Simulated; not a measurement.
# How much does the functional matter for the cell of ZrRh?

The starting cell is an entry of the Crystallography Open Database (1988):

```
Zr Rh
1.0
     3.25500    0.00000    0.00000
     0.00000    3.25500    0.00000
     0.00000    0.00000    3.25500
Zr Rh
1 1
Direct
  0.50000 0.50000 0.50000
  0.00000 0.00000 0.00000
```

Atoms and cell were relaxed at zero pressure with plane-wave PAW DFT (one set of PAW datasets, made under PBE, for all functionals; 420 eV; 10×10×10 Γ-centred mesh, fermi-dirac occupations of width 0.100 eV; no spin polarisation, no spin-orbit coupling, no dispersion correction), keeping the symmetry (Pm-3m, No. 221).

Task: Which functional gives the smallest cell, and how wide is the spread?

Result: The relaxed conventional cells:

```tsv
functional	a (Å)	volume (Å³/atom)	formation energy (eV/atom)
LDA	3.229	16.83	-0.761
PBEsol	3.254	17.23	-0.752
PBE	3.295	17.89	-0.762
the entry	3.255	17.24	–
```

LDA gives the smallest volume and PBE the largest, 6.3 % more, the usual order, since LDA overbinds and PBE's gradient terms loosen the lattice. Against the entry's volume: LDA -2.4 %, PBEsol -0.1 %, PBE +3.8 %; PBEsol comes nearest. The formation energies span 0.01 eV an atom.

Caveats: each relaxation keeps the start's symmetry, so a distorted cell may lie lower; computed cells are at 0 K with fixed nuclei, while the entry holds thermal expansion, often some tenths of a per cent in volume and more in soft crystals; formation energies are at zero smearing against the elements' usual phases under the same functional, gases as free molecules, uncorrected.

Time and hardware: 4 timed runs behind this (inputs of 2 atoms) needed 4.8 to 6.8 s of wall time each, on 2 threads of Arm Neoverse V1. Launch command: `dft run input.yaml --threads 2 --pin off --max-ram 5632MiB --backend cpu --events-out ev --progress --plain --runs-dir out`. The hosts were shared with other jobs. The program was a development build.
